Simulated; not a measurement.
# KAgSe: reading a single point

```
Ag Se K
1.0
     4.56889    0.00000    0.00000
     0.00000    4.56889    0.00000
     0.00000    0.00000    7.67209
Ag Se K
2 2 2
Cartesian
  0.0000 0.0000 0.0000
  2.2844 2.2844 0.0000
  0.0000 2.2844 1.6556
  2.2844 0.0000 6.0165
  0.0000 2.2844 5.0475
  2.2844 0.0000 2.6246
```

Single point with PBE, spin-orbit coupling. Cutoff 420 eV, PAW datasets, 7×7×5 Γ-centred k mesh, fermi-dirac filling (width 0.1 eV).

The state carries no moments; the state need not be the lowest.

(1) Is the cell too large or too small?

(2) Metal or insulator? Give the gap.

(3) Where is the largest force?

(4) What is the character of the valence top and the conduction bottom?

(5) Is it stable against the elements?

Origin: a database entry at a rescaled volume.

Results:

(1) The pressure is 0.1 GPa (compression positive), so with the atoms held at these fractions the cell is close to zero pressure.

(2) The gap is 0.40 eV, direct at the points sampled. A semilocal functional usually gives too small a gap.

(3) The largest is on K5 (and as large on other atoms): 0.08 eV/Å, components (0.00, 0.00, 0.08). It makes 73° with the line to a nearest neighbour, Se4 at 3.37 Å.

(4) Within 0.7 eV of the edges, the states project mainly on Se p (73 %) and Ag d (22 %) below the gap and on K s (38 %), Se p (24 %) and Ag s (17 %) above it.

(5) -0.67 eV an atom against the elements' usual phases (free molecules for gases, crystals otherwise, with no correction for O₂ or N₂), so it is bound against them; other compounds may still compete. Relaxing would lower it.

Timing: the run behind this (6 atoms in its input) took 2.6 min on 2 threads (processor not recorded). The program was a development build.
